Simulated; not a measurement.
## AlGaN2 (P-4m2), a vibration from a frozen displacement

Level of theory: DFT LDA, scalar-relativistic, plane waves, PAW. The runs took a 420 eV cutoff, a Γ-centred 8×8×6 mesh and Gaussian smearing (0.05 eV). No spin polarisation. Energies are free energies at this smearing, counted from the undisturbed cell; pressure is positive in compression.

The starting cell (relaxed at this level; it needn't be the usual structure):

```
Al Ga N
1.0
     3.11529    0.00000    0.00000
     0.00000    3.11529    0.00000
     0.00000    0.00000    4.38433
Al Ga N
1 1 2
Cartesian
  1.5576 1.5576 2.1922
  0.0000 0.0000 0.0000
  1.5576 0.0000 3.2446
  0.0000 1.5576 1.1397
```

Every N atom is moved by x along the Cartesian unit vector (0.000, -0.829, -0.560); the cell and all other atoms stay fixed. The cell's volume is 42.55 Å³; the moved atoms weigh 28.014 u together and the others 96.705 u.

```
  x (Å)  ΔE (meV/cell) total force on the moved atoms along the move (eV/Å) pressure (GPa)
-0.5000        1475.55                                                3.1442         11.3008
-0.3750        1043.66                                                3.6920          8.4826
-0.2500         578.04                                                3.6258          4.8518
-0.1250         178.73                                                2.5599          1.5205
 0.0000           0.00                                                0.0000         -0.0066
 0.1250         270.92                                               -4.7890          2.3011
 0.2500        1341.11                                              -13.0642         11.1910
 0.3750        3776.29                                              -27.1522         30.5142
 0.4375        5786.29                                              -37.6530         45.8169
 0.5000        8553.43                                              -51.5477         66.1617
```

Question: What frequency belongs to this motion?

Answer: The force constant is k = −dF/dx = 29.396 eV/Å², from the parabola through x = -0.1250, 0 and 0.1250. In every cell the moved atoms swing against the rest, so the mass is μ = m₁m₂/(m₁ + m₂) = 21.722 u, and ν̃ = 521.5 cm⁻¹ × √(|k|/μ) = 607 cm⁻¹. Steps this long are already anharmonic: the energies of the same points give k = 28.778 eV/Å², so the harmonic k is uncertain by that gap or more. The pattern needn't be a normal mode: ν̃² is then a weighted mean of the squared nonzero frequencies at the zone centre of this cell, taken without macroscopic field, so it lies between the lowest and the highest of them.

Question: How far does the harmonic law reach?

Answer: At x = -0.500 Å, kx²/2 = 3674.45 meV against the computed 1475.55 meV (-59.8 %): the well softens in this direction at large amplitude.

Cost: 10 runs of about 1.1 core-minutes in all, on Intel Xeon Platinum 8488C (Sapphire Rapids) (shared hosts).